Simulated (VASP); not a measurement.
Input of a VASP 6.6.1 run:

The input INCAR:

```
SYSTEM = GeP
PREC = Accurate ; ENCUT = 520
EDIFF = 1E-6 ; ISMEAR = 0
SIGMA = 0.1 ; LREAL = .False.
LASPH = .True. ; NELM = 100
ALGO = Normal ; ISIF = 2
LWAVE = .False. ; LCHARG = .True.
GGA = PS ; LELF = .True.
LVHAR = .True. ; NBANDS = 16
```

The input KPOINTS:

```
regular mesh
0
Gamma
  6 6 6
  0 0 0
```

Contents of POSCAR:

```
GeP
1.0
    0.0000000000      2.8626870000      2.8626870000
    2.8626870000      0.0000000000      2.8626870000
    2.8626870000      2.8626870000      0.0000000000
Ge P
1 1
Direct
    0.0000000000      0.0000000000      0.0000000000
    0.7500000000      0.7500000000      0.7500000000
```

Potentials or basis: VASP PAW PBE potentials, release 64 (Ge_d, P).

Launch:

```console
$ cat potpaw_PBE.64/Ge_d/POTCAR potpaw_PBE.64/P/POTCAR > POTCAR
$ mpirun -np 1 vasp_std > vasp.out
```

Estimate the pressure.

-3.6 GPa.

What does it give for the band gap on the k mesh?

None (metal or under the smearing width).

Caveat: the PAW data sets were made with another functional, which shifts forces and pressure a little.

The PBEsol single point behind this (2 atoms in its input) took 8.7 s (wall time) on one MPI rank of AMD EPYC 9R45 (Zen 5). The host was shared with other jobs.
